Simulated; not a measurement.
A crystal relaxed with r2SCAN in a PAW code has space group Fm-3m (No. 225) and a = 8.552 Å.

| atom | site | x | y | z |
| --- | --- | --- | --- | --- |
| Rb | 8c | 0.2500 | 0.7500 | 0.7500 |
| Xx | 4a | 0.0000 | 0.0000 | 0.0000 |

The r2SCAN gap is indirect, 2.29 eV (X to Γ), below the direct gap of 2.49 eV at Γ. With HSE06 the valence top lies at X and the conduction bottom at Γ, 2.66 eV higher; the smallest vertical gap, at Γ, is 2.86 eV. The PBE gap is indirect, 1.91 eV (X to Γ), below the direct gap of 2.12 eV at Γ. Meshes: r2SCAN 6×6×6, HSE06 4×4×4, PBE 6×6×6. r2SCAN's ε∞ is 3.2 in all directions.

**Question.** Which element is Xx?
A. S
B. Te
C. O
D. Se

**Answer.** B. Xx is Te: Rb2Te (Fm-3m) from a database structure. Rb has 4 Te at 3.70 Å; Te has 8 Rb at 3.70 Å.

Spin-unpolarised throughout; all numbers are computed.

Spin-orbit coupling is left out, which matters wherever the heavy atoms make up the band edges.

The meshes of the hybrids are coarse, so their gaps aren't converged to the digits shown.

Cost: 8 timed runs behind this (inputs of 3 atoms) needed 1.8 to 75 s of wall time each (median 8.6 s), on 2 threads of Arm Neoverse V2. For example: PBE band structure, 3.2 s; HSE06 single point, 61 s. Each time covers all that its run computed. The hosts were shared, and the program was a development build.
